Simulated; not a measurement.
# Fitting the PBEsol energy curve of ScGa3

```
CELL_PARAMETERS angstrom
4.09500 0.00000 0.00000
0.00000 4.09500 0.00000
0.00000 0.00000 4.09500
ATOMIC_POSITIONS crystal
Ga 0.50000 0.50000 0.00000
Ga 0.50000 0.00000 0.50000
Ga 0.00000 0.50000 0.50000
Sc 0.00000 0.00000 0.00000
```

The cell was scaled at fixed shape and fractions and run with an electronic-structure code, all-electron LAPW, scalar-relativistic; PBEsol, k mesh 7 × 7 × 7 on the cell of 4 atoms, fermi-dirac occupations of 0.05 eV, no spin polarisation, no spin-orbit coupling. Energies are those that the program minimises, any entropy of the smearing included. For a metal such a mesh isn't converged to the digits shown.

```tsv
V (Å³/atom)	energy over the lowest row (meV/atom)
16.1373	2.60
16.4806	0.00
16.8239	1.03
17.1673	5.19
17.5106	?
17.8540	21.47
18.1973	33.06
```

Task: Fit the third-order Birch-Murnaghan form, give V0, B0 and B′, and predict the energy left open.

Result: With y = (V0/V)^(2/3), E = E0 + (9 V0 B0/16) [(y - 1)³ B′ + (y - 1)² (6 - 4y)]. Least squares through the rows shown give V0 = 16.5500 Å³/atom, E0 = -0.05 meV, B0 = 78.11 GPa (1 eV/Å³ = 160.218 GPa) and B′ = 4.97, with a largest miss of 0.02 meV. At V = 17.5106 the form with these constants gives 12.10 meV; the run gave 12.10 meV an atom. Measured volume: 17.13 Å³/atom (arxiv:1205.6836), so the fit lies -3.4 % from it. The runs are for a static lattice.

Run time: the PBEsol equation of state behind this (4 atoms in its input) took 44 s of wall time on 2 threads of AMD EPYC 7R43 (Zen 3). The host was shared, and the program was a development build.
